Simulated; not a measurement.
Here is a calculation.

The input input.yaml:

```yaml
crystal:
  lattice:
    - [0.0, 1.84296171, 1.84296171]
    - [1.84296171, 0.0, 1.84296171]
    - [1.84296171, 1.84296171, 0.0]
  atoms:
    - { symbol: Co, position: [0.0, 0.0, 0.0], spin: 2.0 }
    - { symbol: H, position: [0.5, 0.5, 0.5] }
hamiltonian:
  xc: r2scan
  pseudopotentials: { kind: paw }
  hubbard: { sites: [{ species: Co, l: d, u_eff: 5.0 }] }
magnetization:
  spin_polarized: true
kpoints:
  mp_grid: { grid: [12, 12, 12] }
scf:
  occupations: { method: fermi_dirac, width: 0.05 }
output:
  forces: true
  stress: true
  eigenvalues: true
  write_density: true
  write_potential: true
  elf: true
  volumetric_format: npy
relax:
  f_tol: 0.01
  max_steps: 40
  cell: { stress_tol: 0.05 }
```

Potentials or basis: built-in PAW.

Run with:

```sh
$ dft run input.yaml --threads 2 --pin off --max-ram 5632MiB --backend cpu --events-out ev --progress --plain --runs-dir out
```

What does it give for the band gap on the k mesh?

None (metal or under the smearing width).

Predict the relaxed cell.

a = 2.790 Å, b = 2.790 Å, c = 2.790 Å, α = 60.00°, β = 60.00°, γ = 60.00°.

Step by step:
| step | energy change (eV) | largest force (eV/Å) | volume (Å³) |
| --- | --- | --- | --- |
| 1 | 0.0000 | 0.0000 | 12.52 |
| 2 | -0.2358 | 0.0000 | 13.98 |
| 3 | -0.2856 | 0.0000 | 14.93 |
| 4 | -0.2895 | 0.0000 | 15.27 |
| 5 | -0.2895 | 0.0000 | 15.33 |
| 6 | -0.2954 | 0.0000 | 15.33 |
| 7 | -0.2953 | 0.0000 | 15.36 |
| 8 | -0.2954 | 0.0000 | 15.36 |
| 9 | -0.2954 | 0.0000 | 15.36 |

Caveat: the magnetic or orbital state may not be the lowest; the volume moved by over 15 %; the plane-wave basis is chosen anew once the cell has moved, so the energies of steps on either side of that aren't comparable; the PAW data sets come from PBE, with cores solved anew for the run's functional, which leaves a small shift of forces and pressure; the U is typed as a test and isn't derived for this compound. The state reached can hang on the start; a lower one may exist.

Timing: the r2SCAN+U cell relaxation behind this (2 atoms in its input) needed 7.4 min of wall time on 2 threads of Arm Neoverse V1, with a peak memory of 1.7 GiB. The host was shared, so the time is rough. The program was a development build.
